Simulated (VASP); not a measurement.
# Band structure: k-point mesh in 8 series

VASP 6.6.1, band structure. Wanted: band energies at the path's corners within 0.006 eV; smallest gap over path and mesh within 0.003 eV.

How a row was found: one setting at a time is tightened, the rest of the input stays as it is, and the loosest value from which all tighter runs agree with the tightest within half of the tolerance is taken.

| Material | Functional | Band energies at the path's corners: mesh (spacing, 1/Å) | Smallest gap over path and mesh: mesh (spacing, 1/Å) |
|---|---|---|---|
| PbS (Fm-3m) | r2SCAN | 7 × 7 × 7 (0.26) | 5 × 5 × 5 (0.37) |
| Bi₂Se₃ (R-3m) | TB-mBJ | 6 × 6 × 6 (0.29) | > 6 × 6 × 6 (< 0.29) |
| CdSe (F-43m) | TB-mBJ | 6 × 6 × 6 (0.30) | 6 × 6 × 6 (0.30) |
| CdSe (F-43m) | RPBE | 6 × 6 × 6 (0.30) | 6 × 6 × 6 (0.30) |
| BN (F-43m) | RPBE | 6 × 6 × 6 (0.50) | 7 × 7 × 7 (0.43) |
| MgO (P6_3/mmc) | PBE | 4 × 4 × 3 (0.52) | 4 × 4 × 3 (0.52) |
| CdSiP₂ (I-42d) | rSCAN | 3 × 3 × 3 (0.52) | 4 × 4 × 4 (0.39) |
| MgO (P6_3mc) | AM05 | 4 × 4 × 3 (0.55) | 4 × 4 × 3 (0.55) |

A ≤ means that even the loosest run tried was enough; a > means that the value before the tightest run was still off, so the need isn't settled.

The spacing is the largest over the three reciprocal axes, with the factor 2π.

Run times: 8 timed runs behind this (inputs of 2 to 8 atoms) needed 3.5 min to 3.3 h of wall time each (median 22 min), on 1 to 8 MPI ranks of various AMD EPYC and Intel Xeon processors. Among them: RPBE relaxation (2 runs, 2 atoms), 3.5 to 21 min each on one MPI rank; rSCAN relaxation (8 atoms), 2.8 h on 8 MPI ranks. Each time covers all that its run computed. The hosts were shared, so the times are rough.
